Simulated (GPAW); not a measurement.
Input of a GPAW 26.7.0 run:

run.py

```python
from ase.calculators.mixing import SumCalculator
from ase.filters import FrechetCellFilter
from ase.io import read, write
from ase.optimize import FIRE
from dftd4.ase import DFTD4
from gpaw import GPAW, PW

atoms = read('SbAs.xyz')

calc = GPAW(mode=PW(600),
            xc='RPBE',
            kpts={'size': (8, 8, 8), 'gamma': True},
            occupations={'name': 'fermi-dirac', 'width': 0.05},
            nbands=19,
            convergence={'density': 1e-05, 'forces': 0.0001},
            maxiter=150,
            txt='gpaw.txt')
atoms.calc = SumCalculator([calc, DFTD4(method='rpbe')])
opt = FIRE(FrechetCellFilter(atoms), trajectory='relax.traj', logfile='-')
done = opt.run(fmax=0.01, steps=40)
calc.write('gs.gpw')
write('result.traj', atoms)
print('Converged:', done)
print('Cell:', atoms.cell.cellpar().round(4))
print('Volume:', round(atoms.get_volume(), 4))
print(atoms.get_scaled_positions().round(5))
```

File SbAs.xyz:

```xyz
2
Lattice="2.0327141219 1.1735880455 3.7165943000 -2.0327141219 1.1735880455 3.7165943000 0.0000000000 -2.3471760909 3.7165943000" Properties=species:S:1:pos:R:3 pbc="T T T"
Sb     0.0000000000      0.0000000001      8.5953853658
As     0.0000000000      0.0000000000      2.5544198338
```

Potentials or basis: the program's PAW data sets (release 1.2.1) made for this functional, pw.

Launch:

```sh
$ OMP_NUM_THREADS=1 python run.py
```

Problem. Predict the space group after relaxing (to 0.05 Å).

Solution. R3m (No. 160).

Problem. What does it give for the relaxed volume?

Solution. 23.99 Å³/atom.

Final structure:
```cif
data_structure
_symmetry_space_group_name_H-M 'P 1'
_symmetry_Int_Tables_number 1
_cell_length_a 4.1350
_cell_length_b 4.1350
_cell_length_c 4.1350
_cell_angle_alpha 58.243
_cell_angle_beta 58.243
_cell_angle_gamma 58.243
_cell_volume 47.98
loop_
_atom_site_label
_atom_site_type_symbol
_atom_site_fract_x
_atom_site_fract_y
_atom_site_fract_z
_atom_site_occupancy
Sb1 Sb 0.76354 0.76354 0.76354 1
As1 As 0.23646 0.23646 0.23646 1
```

Caveat: the real-space grid changes only in steps as the cell moves; pairwise dispersion overbinds metals, which lowers pressure and volume. Spin-orbit coupling is left out, which matters for the levels of Sb.

Time and hardware: the RPBE+D4 cell relaxation behind this (2 atoms in its input) needed 16 min of wall time on one thread of Arm Neoverse V2. The host was shared with other jobs, which can slow a run.
